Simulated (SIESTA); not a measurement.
**Ag3Au2 in SIESTA: convergence with k mesh**

Input of the first run (k mesh 2 × 2 × 1); the others differ in this setting and in those tied to it:

The input Ag3Au2.fdf:

```
SystemName                      Ag3Au2
SystemLabel                     Ag3Au2
NumberOfSpecies                 2
NumberOfAtoms                   5
%block ChemicalSpeciesLabel
  1  47 Ag
  2  79 Au
%endblock ChemicalSpeciesLabel

LatticeConstant                 1.0 Ang
%block LatticeVectors
     2.9151757342     0.0000000000     0.0000000000
    -1.4575878671     2.5246162423     0.0000000000
     0.0000000000     0.0000000000    24.4612821566
%endblock LatticeVectors
AtomicCoordinatesFormat         Fractional
%block AtomicCoordinatesAndAtomicSpecies
     0.6666666667     0.3333333333     0.3066069862  1  Ag
     0.0000000000     0.0000000000     0.4033034931  2  Au
     0.3333333334     0.6666666667     0.5000000000  1  Ag
     0.6666666667     0.3333333333     0.5966965069  2  Au
     0.0000000000     0.0000000000     0.6933930138  1  Ag
%endblock AtomicCoordinatesAndAtomicSpecies

%block kgrid.MonkhorstPack
    2   0   0  0.0
    0   2   0  0.0
    0   0   1  0.0
%endblock kgrid.MonkhorstPack
XC.Functional                   GGA
XC.Authors                      RPBE
PAO.BasisSize                   DZP
PAO.EnergyShift                 0.003 Ry
Mesh.Cutoff                     800 Ry
OccupationFunction              FD
ElectronicTemperature           0.05 eV
Slab.DipoleCorrection           vacuum
MaxSCFIterations                120
SCF.MustConverge                false
SCF.Mixer.Method                Pulay
SCF.Mixer.Weight                0.25
SCF.Mixer.History               8
SCF.DM.Tolerance                5.0e-05
SCF.H.Tolerance                 1.0e-03 eV
WriteForces                     true
Charge.Mulliken                 end
%block PAO.Basis
  Ag 5
  n=4 0 2
    2.721 0.000
  n=5 0 2
    8.098 0.000
  n=4 1 2
    3.101 0.000
  n=5 1 1
    8.098
  n=4 2 2
    5.108 0.000
  Au 5
  n=5 0 2
    2.662 0.000
  n=6 0 2
    7.081 0.000
  n=5 1 2
    3.170 0.000
  n=6 1 1
    7.081
  n=5 2 2
    5.447 0.000
%endblock PAO.Basis
```

Potentials or basis: PseudoDojo 0.4 standard (PBE files), DZP (energy shift 0.003 Ry; two zetas on semicore shells).

The run is started by

```console
$ siesta Ag3Au2.fdf > Ag3Au2.out 2>&1
```

Hardware: 1 thread of Arm Neoverse V2 (shared host).

```tsv
k mesh	energy less the tightest run, at zero smearing (meV/atom)	largest force (eV/Å)	SCF cycles	CPU time (s)	peak memory (GiB)
2 × 2 × 1	1331.39	0.420	16	83	0.51
4 × 4 × 1	93.40	0.487	14	76	0.51
6 × 6 × 1	39.60	0.343	15	81	0.51
7 × 7 × 1	-27.53	0.412	13	74	0.51
8 × 8 × 1	7.99	0.359	15	84	0.51
10 × 10 × 1	0.22	0.434	14	83	0.51
12 × 12 × 1	0.00	0.411	15	91	0.51
```

Against the tightest run, the energy stays within 1 meV/atom from 10 × 10 × 1 on. Not settled before the last step: the largest force (to 0.005 eV/Å). Meshes of other sizes hit other points, so gaps and Fermi surfaces needn't settle smoothly. The tightest run that finished is the yardstick and may itself not be fully converged.

Caveat, for the tightest run too: the potentials were made for another functional, which shifts forces and pressure; the basis of atomic orbitals isn't converged, which shifts pressures, moduli and gaps. Spin-orbit coupling is left out, which matters for the levels of Au.
